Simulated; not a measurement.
Cell and atoms are relaxed with the symmetry kept. Start:

```
Al Co C
1.0
     3.72291    0.00000    0.00000
     0.00000    3.72291    0.00000
     0.00000    0.00000    3.72291
Al Co C
1 3 1
Direct
  0.00000 0.00000 0.00000
  0.00000 0.50000 0.50000
  0.50000 0.00000 0.50000
  0.50000 0.50000 0.00000
  0.50000 0.50000 0.50000
```

Computed with an electronic-structure code, DFT PBE, scalar-relativistic, plane waves, PAW.

Plane waves to 420 eV, a k mesh through Γ of 10×10×10 on the computed 5-atom cell and Gaussian smearing (0.10 eV); no spin polarisation.

Question: What does it relax to?

Answer: The volume falls by 0.04 Å³/atom to 10.28 Å³/atom, and the energy changes by under 0.1 meV/atom. Final structure:
Space group Pm-3m (No. 221). a = 3.719 Å, b = 3.719 Å, c = 3.719 Å, α = 90.00°, β = 90.00°, γ = 90.00°
```csv
atom,site,symmetry,x,y,z
Al,1a,m-3m,0.0000,0.0000,0.0000
Co,3c,4/mm.m,0.0000,0.5000,0.5000
C,1b,m-3m,0.5000,0.5000,0.5000
```

Course of the relaxation (steps run on the plane waves of an earlier cell, and the basis is chosen afresh near the end, so energy and pressure can step there; trial steps that raised the energy were taken back; energies are free energies):

```
step E − E_final (meV/atom) P (GPa) V (Å³/atom)
   1                     0.1    -0.80        10.32
   2                     0.0    -0.38        10.30
   3                    -0.1     0.00        10.28
   4                     0.0    -0.01        10.28
```

Run time: the PBE cell relaxation behind this (5 atoms in its input) took 21 s of wall time on one thread (processor not recorded). The program was a development build.
